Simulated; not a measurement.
# Calculated ¹⁷O NMR of the central transition for Na₂TiSi₄O₁₁

Cell: a structure deposited in the COD, its atoms then relaxed with PBE in this cell.

Space group I4/m (No. 87); a = 10.7269, c = 7.9476 Å.

```csv
site,Wyckoff,site symmetry,x,y,z
Na,8h,m..,0.1832,0.8680,0.5000
Ti,4e,4..,0.0000,0.0000,0.7592
Si,16i,1,0.0142,0.6915,0.8096
O15,2a,4/m..,0.0000,0.0000,0.0000
O16,2b,4/m..,0.0000,0.0000,0.5000
O17,8h,m..,0.4566,0.1950,0.5000
O21,16i,1,0.0566,0.8236,0.7365
O29,16i,1,0.1344,0.5957,0.8130
```

One atom of each set is listed; the run and its k-mesh use a cell of 36 atoms with edges of 8.56, 8.56, 8.56 Å.

Method: Kohn–Sham DFT, PBE, plane waves and PAW, scalar-relativistic, 420 eV cutoff, Γ-centred 4×4×4 k-points, Fermi–Dirac smearing 0.02 eV.

¹⁷O has I = 5/2 and Q = -25.58 mb (Pyykkö 2018); at 9.4 T its Larmor frequency is ν₀ = 54.3 MHz. Only the quadrupole interaction is simulated: positions count from each site's isotropic chemical shift, and J coupling is left out, as are shift anisotropy and dipolar coupling, which fast spinning averages.

Problem. Simulate the second-order pattern (fast magic-angle spinning, Gaussian broadening 0.2 kHz) of site O29 (2 Si at 1.65 Å, angle 137°; also 1 Na at 2.49 Å).

Solution. The calculation gives C_Q = -5.34 MHz and η = 0.41, so ν_Q = 0.801 MHz and the centre of gravity lies at -61.2 ppm (-3.32 kHz).

(offset (kHz), height): (-8.436, 0), (-8.068, 5), (-7.700, 8), (-7.332, 9), (-6.964, 9), (-6.596, 10), (-6.227, 14), (-5.859, 33), (-5.491, 38), (-5.123, 44), (-4.755, 63), (-4.387, 100), (-4.018, 73), (-3.650, 66), (-3.282, 66), (-2.914, 69), (-2.546, 81), (-2.177, 99), (-1.809, 72), (-1.441, 60), (-1.073, 53), (-0.705, 48), (-0.337, 16), (0.032, 0)

At O29 V_zz runs parallel to the line that joins its two neighbours (within 1°).

Run time: the run behind this (36 atoms in its input) took 5.2 min of wall time on one thread of Intel Xeon 6975P-C (Granite Rapids), with a peak memory of 1.4 GiB. The command was `dft run input.yaml --threads 1 --pin off --max-ram 3072MiB --backend cpu --events-out ev --progress --plain --runs-dir out`. The host was shared, and the program was a development build.
